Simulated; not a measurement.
Computed with an electronic-structure code, not measured. Plane-wave DFT: an element X is put into a periodic supercell of the crystal below and the atoms relax. X is one of the candidates, and is told by the neutral defect's formation energy over the elements (uncorrected), its moments where the run had spin, and its relaxed neighbours, eight at most.

```
cell
1.0
     2.4043    1.3881    4.3749
    -2.4043    1.3881    4.3749
     0.0000   -2.7762    4.3749
Al O
4 6
Direct
  0.1479 0.1479 0.1479
  0.3521 0.3521 0.3521
  0.6479 0.6479 0.6479
  0.8521 0.8521 0.8521
  0.9438 0.5562 0.2500
  0.4438 0.7500 0.0562
  0.5562 0.2500 0.9438
  0.2500 0.9438 0.5562
  0.7500 0.0562 0.4438
  0.0562 0.4438 0.7500
```

| quantity | value |
| --- | --- |
| host atoms in supercell | 40 |
| functional | PBE |
| wave cutoff | 420 eV |
| k mesh | 2, 2, 2 |
| k shift | 0.5, 0.5, 0.5 mesh steps |
| gaussian smearing | 0.02 eV |
| start displacement | 0 angstrom |
| electrons started on | no chosen atoms |
| candidate elements | Ca, Sc, Sr, Y, Ba, Lu |
| found formation energy | 0.716 eV |
| found largest move from host sites | 0.264 angstrom |

```json
{"supercell vector": "A", "supercell times a (host cell vectors)": "-1", "supercell times b (host cell vectors)": "1", "supercell times c (host cell vectors)": "1"}
{"supercell vector": "B", "supercell times a (host cell vectors)": "1", "supercell times b (host cell vectors)": "-1", "supercell times c (host cell vectors)": "1"}
{"supercell vector": "C", "supercell times a (host cell vectors)": "1", "supercell times b (host cell vectors)": "1", "supercell times c (host cell vectors)": "-1"}
```

```csv
change element,change kind,change place a (host cell vectors),change place b (host cell vectors),change place c (host cell vectors)
X,on Al,0.1479,0.1479,0.1479
```

```csv
found neighbour element,found neighbour distance (angstrom)
O,2.046
O,2.046
O,2.046
O,2.239
O,2.239
O,2.239
Al,2.89
Al,2.928
```

Task: Which element is X?

Result: Lu.

Caveats: the atoms kept the symmetry of the start, so a distorted state could lie lower; the supercell is small.

Run times: 4 timed runs behind this (inputs of 10 to 40 atoms) took 1.3 to 18 s of wall time each, on 8 threads of Arm Neoverse V1. Among them: PBE single point (40 atoms), 1.3 s; PBE cell relaxation (10 atoms), 3.4 s; PBE relaxation (40 atoms), 18 s. Launch command: `dft run input.yaml --threads 8 --pin off --max-ram 16384MiB --backend cpu --events-out ev --progress --plain --runs-dir out`. The times give a sense of scale, and aren't a controlled comparison. The machines were shared with other jobs. The program was a development build.
